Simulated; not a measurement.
SrHI:

```
I Sr H
1.0
     4.37100    0.00000    0.00000
     0.00000    4.37100    0.00000
     0.00000    0.00000    8.45000
I Sr H
2 2 2
Direct
  0.50000 0.00000 0.30000
  0.00000 0.50000 0.70000
  0.50000 0.00000 0.80000
  0.00000 0.50000 0.20000
  0.50000 0.50000 0.00000
  0.00000 0.00000 0.00000
```

| Property | Result |
| --- | --- |
| Program | unnamed code |
| Task | relaxation of cell and atoms |
| Functional | r2SCAN |
| Potentials or basis | built-in PAW |
| Cutoff | 500 eV (not typed: the program's choice for these potentials) |
| k mesh | 6 × 6 × 3 |
| Occupations | fermi-dirac, width 0.05 eV |
| Spin | no spin polarisation |

At the start: volume 26.91 Å³/atom.

Problem. How do energy, volume and symmetry change on relaxing?

Solution. It ends after 9 steps and the volume is 27.32 Å³/atom (+1.5 %); space group P4/nmm (No. 129, to 0.05 Å).

The path:
```csv
step,energy change (eV),largest force (eV/Å),volume (Å³)
1,0.0000,1.8387,161.44
2,-0.8217,1.0180,162.06
3,-1.1258,0.0395,159.00
4,-1.1284,0.0238,159.11
5,-1.1366,0.0305,161.01
6,-1.1382,0.0285,162.33
7,-1.1391,0.0111,163.74
8,-1.1391,0.0036,163.94
9,-1.1398,0.0037,163.94
```

Final structure:
```yaml
crystal:
  lattice:
    - [4.29182, 0.00000, 0.00000]
    - [0.00000, 4.29182, 0.00000]
    - [0.00000, 0.00000, 8.90011]
  atoms:
    - { symbol: I, position: [0.50000, 0.00000, 0.32147] }
    - { symbol: I, position: [0.00000, 0.50000, 0.67853] }
    - { symbol: Sr, position: [0.50000, 0.00000, 0.85168] }
    - { symbol: Sr, position: [0.00000, 0.50000, 0.14832] }
    - { symbol: H, position: [0.50000, 0.50000, 0.00000] }
    - { symbol: H, position: [0.00000, 0.00000, 0.00000] }
```

Caveat: the plane-wave basis is chosen anew once the cell has moved, so the energies of steps on either side of that aren't comparable; the PAW data sets come from PBE, with cores solved anew for the run's functional, which leaves a small shift of forces and pressure.

Timing: a run of the r2SCAN cell relaxation behind this (6 atoms in its input) took 81 s (wall time) on one thread of Intel Xeon at 2.3 GHz, with a peak memory of 0.79 GiB. Launch command: `dft run input.yaml --threads 1 --pin off --max-ram 3584MiB --backend cpu --events-out ev --progress --plain --runs-dir out`. The host was shared, so the time is rough. The program was a development build.
